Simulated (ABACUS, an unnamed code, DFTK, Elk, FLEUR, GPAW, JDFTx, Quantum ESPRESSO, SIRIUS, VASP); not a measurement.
## HfC: 11 runs at one level of theory

```xyz
2
Lattice="0.0000 2.3250 2.3250 2.3250 0.0000 2.3250 2.3250 2.3250 0.0000" Properties=species:S:1:pos:R:3 pbc="T T T"
Hf    2.3250    2.3250    2.3250
C     0.0000    0.0000    0.0000
```

Alike in all runs: task equation of state; functional PBE; k mesh 10 × 10 × 10; occupations fermi-dirac, width 0.05 eV; no spin polarisation; no spin-orbit coupling.

| program and potentials | plane-wave cutoff (eV) | notes | equilibrium volume (Å³/atom) | bulk modulus (GPa) |
| --- | --- | --- | --- | --- |
| unnamed code, all-electron LAPW, scalar-relativistic | - | - | 12.58 | 233.4 |
| VASP, PBE PAW files C, Hf_pv, 520 eV | 520 | - | ? | ? |
| FLEUR, all-electron, FLAPW | - | - | 12.59 | 233.6 |
| ABACUS, PseudoDojo NC SR 0.4.1 PBE standard, plane waves | 1116 | - | 12.59 | 236.8 |
| JDFTx, PseudoDojo-SR-PBE-0.5-standard | 1116 | - | 12.59 | 236.8 |
| GPAW, GPAW PAW data sets (gpaw-data 1.2.1) | 800 | - | 12.65 | 239.2 |
| DFTK, PseudoDojo SR PBE 0.4.1 standard (PBE) | 1116 | - | 12.59 | 236.7 |
| Quantum ESPRESSO, SSSP 1.3 efficiency PBE | 816 | - | 12.60 | 236.7 |
| Elk, all-electron APW+lo, large basis | - | - | 12.58 | 233.3 |
| SIRIUS, PseudoDojo 0.4.1 PBE standard (scalar relativistic) | 1127 | - | 12.59 | 236.8 |
| unnamed code, unnamed-code PAW (earlier soft set) | 420 | - | 12.58 | 233.6 |

Task: Estimate from the other rows what the run with VASP, PBE PAW files C, Hf_pv, 520 eV gave.

Result: Equilibrium volume 12.55 Å³/atom; bulk modulus 239.2 GPa. The other rows, which needn't bracket it: equilibrium volume 12.58 to 12.65; bulk modulus 233.3 to 239.2.

Timing: PBE equation of state in Quantum ESPRESSO, 85 s on one thread. The hosts were shared. The version of Quantum ESPRESSO was 7.5.
